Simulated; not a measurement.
## Tuning gaps by epitaxial strain

Plane-wave DFT, PBEsol, scalar-relativistic PAW potentials, cutoff 420 eV, no spin-orbit coupling; no spin polarisation. Equal strain along a and b of the conventional cell, c and the atoms relaxed; gaps sought over the whole zone.

| crystal | strain: gap (eV) |
| --- | --- |
| ZnSe (F-43m) | -6.0 %: 1.184; -4.0 %: 1.224; -2.0 %: 1.241; +0.0 %: 1.239; +2.0 %: 1.074; +4.0 %: 0.923; +6.0 %: 0.784 |
| ZnO (P6_3mc) | -6.0 %: 0.588; -4.0 %: 0.633; -2.0 %: 0.672; +0.0 %: 0.704; +2.0 %: 0.723; +4.0 %: 0.731; +6.0 %: 0.748 |
| Cu₂O (Pn-3m) | -3.0 %: 0.494; -2.0 %: 0.520; -1.0 %: 0.542; +0.0 %: 0.561; +1.0 %: 0.509; +2.0 %: 0.460; +3.0 %: 0.414 |
| SiS₂ (I-42d) | -4.5 %: 2.614; -3.0 %: 2.695; -1.5 %: 2.791; +0.0 %: 2.898; +1.5 %: 3.010; +3.0 %: 3.119; +4.5 %: 3.217 |

Q: What are the slopes on either side of zero strain, and why can they differ?

A: ZnSe (F-43m) -1 and -83; ZnO (P6_3mc) +16 and +10; Cu₂O (Pn-3m) +19 and -52; SiS₂ (I-42d) +71 and +75 meV per % (over the first step on the compressive side, then on the tensile side; a positive slope means the gap grows as the plane is stretched). The slope drops from the first side to the second in ZnSe (F-43m), Cu₂O (Pn-3m). The gap is the smallest distance between any valence top and conduction valley, so its slope drops where another pair takes over. In ZnSe (F-43m), Cu₂O (Pn-3m) the shear part of the strain lowers the cubic symmetry and splits a degenerate band edge or a set of equal valleys, and whichever member moves into the gap sets it on each side of zero. Relaxations kept the strained cell's symmetry, so distortions at large strain weren't sought, and coherent films seldom hold more than 2 to 3 %. Splitting by shear is how strain cuts scattering and transport mass in Si and Ge channels; masses under strain weren't computed. The slope of one pair of band edges is as a rule more reliable than the Kohn–Sham gap, while the strain at which pairs cross shifts with the functional.

Cost: about 33 core-minutes for the runs cited, on Intel Xeon 6975P-C (Granite Rapids), Arm Neoverse V1, Arm Neoverse V2 (shared hosts).